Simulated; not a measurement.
Computed with DFT PBE, scalar-relativistic, plane waves, PAW. Cutoff 420 eV, Γ-centred meshes of about 0.25 Å⁻¹ or finer for metals and 0.3 Å⁻¹ for insulators (2π included), Gaussian smearing. No spin polarisation.

These are static total energies at zero pressure.

Compare these two cells of GeS, each relaxed at this level.

A.

```
CELL_PARAMETERS angstrom
1.94402 -5.62235 0.00000
1.94402 5.62235 0.00000
0.00000 0.00000 3.89212
ATOMIC_POSITIONS crystal
Ge 0.35957 0.64043 0.25000
Ge 0.64043 0.35957 0.75000
S 0.14774 0.85226 0.25000
S 0.85226 0.14774 0.75000
```

B.

```
CELL_PARAMETERS angstrom
0.00000 2.71754 2.71754
2.71754 0.00000 2.71754
2.71754 2.71754 0.00000
ATOMIC_POSITIONS crystal
Ge 0.50000 0.50000 0.50000
S 0.00000 0.00000 0.00000
```

Question: Which would you expect to be lower, and how large is the difference?

Answer: A is lower, by 11 meV/atom. A has space group Cmcm (No. 63), 21.3 Å³/atom and a gap of 0.62 eV on its mesh; B has the rock salt type, space group Fm-3m (No. 225), 20.1 Å³/atom and a gap of 0.12 eV. Counting S atoms around Ge (those within 1.25 times the shortest such distance or 1.15 times the sum of covalent radii, 1.27 where that leaves under three; a plus sign parts nearer from farther groups; the shortest distance is added where it exceeds 1.18 times the sum of covalent radii), A has Ge 1+4 and B has Ge 6 from 2.7 Å. Both come from trial cells of a structure search. A cell as deposited in COD, relaxed alike to GeS type, Pnma, lies 45 meV/atom below the lower of the two. A cell as deposited in COD relaxes into a close relative of A, in Pnma, 45 meV/atom below it.

No dispersion correction is applied, so the spacing and binding between layers, chains or molecules are poorly described (Cmcm), and this can change margins and order among such cells. Kohn–Sham gaps at this level usually fall short of measured ones. Small gaps are read on the mesh alone, and bands can cross between its points. With atoms moved at random, B (by 17 meV/atom) fell into a lower structure. A had no clear such test and can be a saddle point.

Run times: 4 of the runs behind this (PBE cell relaxation; inputs of 2 to 8 atoms) took 8 to 70 s of wall time each, on one thread of Arm Neoverse V2. Launch command: `dft run input.yaml --threads 1 --pin off --max-ram 2560MiB --backend cpu --events-out ev --progress --plain --runs-dir out`. The hosts were shared with other jobs. The program was a development build.
